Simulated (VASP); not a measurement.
KScO2 under changes of volume

One of the cells (13.996 Å³/atom); the others are scaled copies at fixed shape and fractional positions:

```xyz
4
Lattice="1.6213 0.9360 6.1483 -1.6213 0.9360 6.1483 0.0000 -1.8721 6.1483" Properties=species:S:1:pos:R:3 pbc="T T T"
Sc    0.0000    0.0000    9.2224
K     0.0000    0.0000    0.0000
O     0.0000    0.0000    4.1717
O     0.0000    0.0000   14.2731
```

The cell comes from a database or a generator and needn't be the stable form of this composition.

```yaml
Program: VASP 6.6.1
Functional: PBE
Potentials_or_basis: VASP PAW PBE potentials, release 64 (Sc_sv, K_sv, O)
Cutoff: 520 eV
k_mesh: 10 × 10 × 10
Occupations: fermi-dirac, width 0.05 eV
Spin: no spin polarisation
```

```tsv
volume (Å³/atom)	energy over the lowest point (meV/atom)	pressure (GPa)	gap on the mesh (eV)	largest force (eV/Å)
12.898	39.53	11.6	3.70	0.514
13.173	22.21	8.3	3.69	0.355
13.447	10.18	5.4	3.67	0.208
13.996	0.00	0.4	3.63	0.056
14.270	?	?	?	?
14.545	5.36	-3.7	3.58	0.284
```

Task: What does the run at 14.270 Å³/atom give?

Result: Energy over the lowest point 0.93 meV/atom; pressure -1.8 GPa; gap on the mesh 3.60 eV; largest force 0.174 eV/Å.

Worked out: A Birch-Murnaghan fit of order 3 (a polynomial in V^(-2/3)) to the other rows has its minimum at 14.06 Å³/atom with B0 = V·E''(V) = 113 GPa and B' = 4.2 at fixed shape and positions, which overstates the stiffness. It gives 0.92 meV/atom at 14.270 Å³/atom, against the run's 0.93, and -dE/dV = -1.6 GPa, against -1.8. A straight line through the other rows of the gap, of slope -1.01 eV per unit of ln V, gives 3.61 eV, against the run's 3.60.

Energies are extrapolated to zero smearing.

A mesh can miss the band edges.

Cost: 6 timed runs behind this (PBE equation of state; inputs of 4 atoms) took 5.2 to 5.7 min of wall time each (median 5.3 min), on one MPI rank of Intel Xeon Platinum 8559C (Emerald Rapids). Launch command: `mpirun -np 1 vasp_std > vasp.out`. The hosts were shared, so the times are rough.
